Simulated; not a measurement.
Settings and field gradients in Na2BeH4

Cell: a computed structure from the Materials Project (it need not be an observed phase), taken as it stands.

Space group P2_1/m (No. 11); a = 5.0056, b = 4.9398, c = 6.6863 Å, β = 100.78°.

| site | Wyckoff | site symmetry | x | y | z |
| --- | --- | --- | --- | --- | --- |
| Na1 | 2e | m | 0.7227 | 0.7500 | 0.0294 |
| Na3 | 2e | m | 0.2539 | 0.2500 | 0.4665 |
| Be | 2e | m | 0.2793 | 0.7500 | 0.2176 |
| H7 | 2e | m | 0.9330 | 0.2500 | 0.6627 |
| H8 | 2e | m | 0.8229 | 0.2500 | 0.9977 |
| H9 | 4f | 1 | 0.5466 | 0.4803 | 0.7360 |

One atom of each set is listed.

Reference run. Method: Kohn–Sham DFT, PBE, plane waves and PAW, scalar-relativistic, 420 eV cutoff, Γ-centred 6×6×4 k-points, Fermi–Dirac smearing 0.02 eV.

It gives V_zz (10²¹ V/m²) H7 0.92 (η 0.05), Na3 0.57 (η 0.87), among others. Each of these runs changes the input as listed (caps on SCF iterations aside):

A. scf.eigensolver.kind: not typed → davidson; kpoints.mp_grid.grid: [6, 6, 4] → [2, 2, 1]; hamiltonian.xc: pbe → r2scan
B. kpoints.mp_grid.grid: [6, 6, 4] → [0, 6, 4]

Problem. How does each run end, and how far do the gradients move?

Solution. 

```csv
run,H7 V_zz (η),Na3 V_zz (η),"largest change of a gradient tensor, all atoms",note
A,0.93 (0.05),0.65 (0.86),0.09,converged; another functional; cutoff taken 500 eV; mesh coarser than the reference's
B,–,–,–,refused: invalid value for `kpoints.mp_grid.grid`: each dimension must be in 1..=255
```

Run A moves a gradient tensor by up to 0.09, on Na3 (V_zz from 0.57 to 0.65); against its own size the tensor moves most on Na1 among sites above 0.3 (by 0.06, V_zz from -0.34 to -0.32). Run B holds a mesh with a zero.

Run A changes kpoints.mp_grid.grid, hamiltonian.xc together, so the table can't tell their shares apart.
